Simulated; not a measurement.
Run this with the DFT code, driven from Python and show what comes out.

`restart.py`
```python
# -*- coding: utf-8 -*-
'''Two stages for In2Bi: converge the density, then read it back for bands.'''

import argparse
import warnings

import dft as az
import numpy as np

warnings.simplefilter('ignore', az.DeckWarning)

vectors = np.array([
    [5.476, 0.0, 0.0],
    [-2.738, 4.74236, 0.0],
    [0.0, 0.0, 6.54],
])
xtal = (
    az.Lattice.of(vectors)
    .atom('In', [0.0, 0.0, 0.0])
    .atom('In', [0.0, 0.0, 0.5])
    .atom('In', [1 / 3, 2 / 3, 0.75])
    .atom('In', [2 / 3, 1 / 3, 0.25])
    .atom('Bi', [1 / 3, 2 / 3, 0.25])
    .atom('Bi', [2 / 3, 1 / 3, 0.75])
)

parser = argparse.ArgumentParser()
parser.add_argument('stage', choices=['scf', 'bands'])
stage = parser.parse_args().stage
calculation = (
    xtal.calculation()
    .kpoints(6, 6, 4)
    .occupations('fermi_dirac', width=0.1)
    .functional(az.Functional.PBE)
)
if stage == 'scf':
    report = calculation.checkpoint(write='ground.run').run(threads=1).report
    print(f'F = {report["free_energy_ev"]:.5f} eV after {report["n_iterations"]} iterations, saved')
else:
    points = {'G': (0.0, 0.0, 0.0), 'M': (0.5, 0.0, 0.0), 'K': (0.33333, 0.33333, 0.0), 'A': (0.0, 0.0, 0.5), 'L': (0.5, 0.0, 0.5)}
    outcome = calculation.checkpoint(read='ground.run', post_process_only=True).band_structure(list(points.values()), intervals=1).run(threads=1)
    bands = outcome.band_structure()
    for label, levels in zip(points, bands.channels[0].eigenvalues_ev - bands.fermi_energy_ev):
        print(f'{label:3s}', ' '.join(f'{e:7.3f}' for e in levels if abs(e) < 6))
```

Output of `python restart.py scf`:
```text
F = -47184.34832 eV after 7 iterations, saved
```

Running `python restart.py bands` prints:
```text
G    -5.322  -5.108  -4.379  -2.324  -2.324  -1.834  -1.676  -1.676  -0.496  -0.011  -0.011   0.103   0.399   2.270   2.270   2.714   2.714   4.240
M    -5.312  -4.288  -3.901  -3.598  -3.503  -1.680  -1.272  -1.145   1.573   1.613   2.114   3.469   3.591   3.650   5.101   5.168   5.464
K    -5.408  -5.408  -3.265  -3.141  -2.914  -2.914  -0.497  -0.134  -0.134   2.067   2.507   2.507   3.752   3.752   5.605   5.742   5.742
A    -5.506  -5.506  -2.482  -2.482  -1.704  -1.704  -1.704  -1.704  -0.630  -0.630  -0.153  -0.153  -0.153  -0.153   3.692   3.692   5.137   5.137
L    -4.434  -4.434  -2.954  -2.954  -0.108  -0.108   0.857   0.857   2.478   2.478   2.966   2.966   3.436   3.436   4.006   4.006
```

Absolute energies stand on the zero of these potentials, so only differences at equal settings mean something. A total without «per atom» is that of the cell as typed. The computed bands are complete only to about 3.4 eV above the Fermi level. The mesh is modest for a metal, so energies can be off by several to tens of meV an atom and pressures by half a GPa or more; differences at equal mesh fare better. Spin-orbit coupling, which matters for elements this heavy, is left out. The structure is a deposited one; some such entries were measured under pressure or heat, so a shift against it needn't be the functional's error alone. Levels are Kohn-Sham eigenvalues on this mesh, without spin-orbit coupling. Hardware and time: 9.7 s on 1 thread of Intel(R) Xeon(R) 6975P-C (Granite Rapids) (shared host), peak memory 0.55 GiB.

(A comment or docstring line of the script was reworded after the run, the code is as it ran; lines on the test bed's own set-up are left out of the output.)
